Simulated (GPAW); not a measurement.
AlP:

```
P Al
1.0
     0.00000    2.72550    2.72550
     2.72550    0.00000    2.72550
     2.72550    2.72550    0.00000
P Al
1 1
Direct
  0.75000 0.75000 0.75000
  0.00000 0.00000 0.00000
```

Base run:

| Item | Value |
| --- | --- |
| Program | GPAW 26.7.0 |
| Functional | vdW-DF-cx |
| Potentials or basis | GPAW PAW data sets (gpaw-data 1.2.1) |
| Cutoff | 600 eV |
| Basis | pw |
| k mesh | 8 × 8 × 8 |
| Occupations | fermi-dirac, width 0.05 eV |
| Spin | no spin polarisation |

Its results: band gap on the k mesh 1.51 eV, indirect (least direct gap 3.39 eV).

Question: After a change of settings the same cell gave: band gap on the k mesh 1.93 eV, indirect (least direct gap 3.51 eV). Which change was it?
A. functional from vdW-DF-cx to PW91; potentials or basis from GPAW PAW data sets (gpaw-data 1.2.1) to PAW data sets generated in the run's folder for this functional
B. functional from vdW-DF-cx to optB88-vdW
C. functional from vdW-DF-cx to vdW-DF2
D. functional from vdW-DF-cx to revPBE; potentials or basis from GPAW PAW data sets (gpaw-data 1.2.1) to the program's PAW data sets (release 1.2.1) made for this functional

Answer: C.

Runs at the PBE level aren't shown here.

Run times: 7 timed runs behind this (inputs of 2 atoms) took 12 to 14 s of wall time each (median 13 s), on one thread of Arm Neoverse V1. Among them: optB88-vdW single point, 12 s; revPBE single point, 12 s; vdW-DF-cx single point, 13 s; vdW-DF2 single point, 14 s; PW91 single point, 14 s. Each time covers all that its run computed. The hosts were shared with other jobs, which can slow a run.
